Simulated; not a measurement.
## NbPO5: do the settings matter for the field gradients?

Cell: a structure deposited in the COD (the cell was measured well above room temperature), atoms as given.

```
Nb P O
1.0
     6.40430    0.00000    0.00000
     0.00000    6.40430    0.00000
     0.00000    0.00000    4.11960
Nb P O
2 2 10
Direct
  0.50000 0.00000 0.78150
  0.00000 0.50000 0.21850
  0.50000 0.50000 0.50000
  0.00000 0.00000 0.50000
  0.50000 0.00000 0.20480
  0.00000 0.50000 0.79520
  0.00000 0.19450 0.28690
  0.30550 0.50000 0.28690
  0.00000 0.80550 0.28690
  0.69450 0.50000 0.28690
  0.50000 0.30550 0.71310
  0.80550 0.00000 0.71310
  0.50000 0.69450 0.71310
  0.19450 0.00000 0.71310
```

Sites (sets of like atoms) are named by element and the number of their first atom in this list.

Reference run. All values are calculated (DFT, PBE, plane waves and PAW, scalar-relativistic, 420 eV cutoff, Γ-centred 4×4×6 k-points, Fermi–Dirac smearing 0.02 eV), not measured.

(1) The input is changed as follows: `scf.occupations.method`: fermi_dirac → gaussian; `scf.occupations.width`: 0.02 → 0.005; `hamiltonian.hubbard`: not typed → {sites: [{species: Nb, l: d, u_eff: 4.0}], double_counting: fll}. What happens to V_zz (10²¹ V/m²) and η?

Results:

(1) 

```csv
site,atom,V_zz reference,η reference,V_zz changed,η changed
Nb,1,1.83,0.00,0.85,0.00
P,3,1.23,0.00,1.26,0.00
O5,5,-0.61,0.00,0.43,0.00
O7,7,9.62,0.01,9.92,0.06
```

The largest change of V_zz is on O5, from -0.61 to 0.43. In per cent, |V_zz| changes by -54 on Nb, +2 on P, +3 on O (all sites that start above 0.5, bar those whose gradient vanishes or changes sign or whose main axis turns by over 40°). V_zz changes sign on O5 (same axis). SCF iterations: 8 and 9.

On the reference run: The calculated pressure of 8 GPa (PBE) comes partly from the unrelaxed atoms: it is 5.0 GPa once they are relaxed in the same cell. The largest force is 0.7 eV/Å, so the atoms aren't at the calculated equilibrium and relaxing them would move these values. Without spin–orbit coupling (the program notes it for Nb) the gradients can shift by some per cent, and by up to a factor of two, as the program warns.

Cost: 3 timed runs behind this (inputs of 14 atoms) took 28 to 81 s of wall time each, on one thread of Arm Neoverse V1. Launch command: `dft run input.yaml --threads 1 --pin off --max-ram 2560MiB --backend cpu --events-out ev --progress --plain --runs-dir out`. The hosts were shared, so the times are rough. The program was a development build.
